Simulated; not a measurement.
# SnSe2: relaxation of cell and atoms with r2SCAN+D3(BJ)

SnSe2:

```
Sn Se
1.0
     3.81100    0.00000    0.00000
    -1.90550    3.30042    0.00000
     0.00000    0.00000    6.13600
Sn Se
1 2
Cartesian
  0.0000 0.0000 0.0000
  1.9055 1.1001 4.6081
  0.0000 2.2003 1.5279
```

```json
{
 "Program": "unnamed code",
 "Task": "relaxation of cell and atoms",
 "Functional": "r2SCAN",
 "Dispersion": "D3(BJ)",
 "Potentials or basis": "all-electron LAPW, scalar-relativistic",
 "Basis error allowed": "0.002 eV/atom",
 "k mesh": "8 × 8 × 5",
 "Occupations": "fermi-dirac, width 0.05 eV",
 "Spin": "no spin polarisation"
}
```

- Relaxed volume: 26.30 Å³/atom
- Relaxed cell: a = 3.825 Å, b = 3.825 Å, c = 6.226 Å, α = 90.00°, β = 90.00°, γ = 120.00°
- Space group after relaxing (to 0.05 Å): P-3m1 (No. 164)
- Energy gained by relaxing: 9.2 meV/atom
- Ionic steps: 5
- Pressure after relaxing: 0.0 GPa
- Band gap on the k mesh: 1.02 eV

Forces on the atoms (eV/Å):
```
Sn   0.000  0.000  0.000
Se   0.000  0.000 -0.003
Se   0.000  0.000  0.003
```

Step by step:
```csv
step,energy change (eV),largest force (eV/Å),volume (Å³)
1,0.0000,0.5224,77.18
2,-0.0270,0.0535,78.84
3,-0.0275,0.0032,78.84
4,-0.0275,0.0028,78.90
5,-0.0275,0.0028,78.90
```

Final structure:
```
CELL_PARAMETERS angstrom
3.82535 0.00000 0.00000
-1.91268 3.31285 0.00000
0.00000 0.00000 6.22569
ATOMIC_POSITIONS crystal
Sn 0.00000 0.00000 0.00000
Se 0.66667 0.33333 0.74735
Se 0.33333 0.66667 0.25265
```

It took 63 s on 2 threads of Arm Neoverse V1 (shared host), peak memory 0.54 GiB.

Caveat: spin-orbit coupling is left out, which moves the levels of the heavy elements; an odd mesh through Γ misses points on the zone boundary, where band edges often lie; the dispersion damping was fitted for another functional or another form of the correction.
